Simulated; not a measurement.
Cu on a Pt site in LaSiPt

Level of theory: PBE, no spin polarisation, scalar-relativistic; plane waves to 420 eV (PAW set soft_2), k-mesh 3×3×3.

The relaxed host crystal (no gap at this level of theory):

```xyz
6
Lattice="-2.1408 2.1408 7.3233 2.1408 -2.1408 7.3233 2.1408 2.1408 -7.3233" Properties=species:S:1:pos:R:3 pbc="T T T"
La    0.0000    0.0000    1.1648
La    0.0000    2.1408    4.8265
Pt    0.0000    0.0000    9.7790
Pt    2.1408    0.0000    6.1173
Si    0.0000    0.0000    7.3206
Si    2.1408    0.0000    3.6589
```

Supercell of 30 atoms, rows of the matrix [[2,-1,1],[-1,-2,-3],[0,2,1]] times the cell vectors; Cu on a Pt site at (0.668, 0.668, 0.000) in fractions of the cell above. Atoms are relaxed at the host's cell.

Task: How does the lattice relax around the defect?

Result: Distances from the Cu atom (Å), by shell of the perfect crystal:

```
shell  perfect crystal  relaxed, charge 0
 3 Si             2.46               2.43
 2 La             3.19               3.22
 4 La             3.29               3.28
```

```json
{"charge": "0", "gap of the cell on the mesh (eV)": "0.00"}
```

Formation energy of the neutral defect: 1.66 eV, taking atoms from and to the elements' standard states (no corrections for gases), so it belongs to those chemical potentials alone.

Caveats: small supercell, so energies and levels can be off by tenths of an eV; the atoms kept the symmetry of the start, so a distorted state could lie lower.

Wall time of the runs, where recorded: PBE single point (30 atoms), 17 s; PBE cell relaxation (6 atoms), 42 s; PBE relaxation (30 atoms), 2.6 min. They ran on 8 threads of Arm Neoverse V1. Launch command: `dft run input.yaml --threads 8 --pin off --max-ram 14336MiB --backend cpu --events-out ev --progress --plain --runs-dir out`. Each time covers all that its run computed. The machines were shared, so the times are rough. The program was a development build.
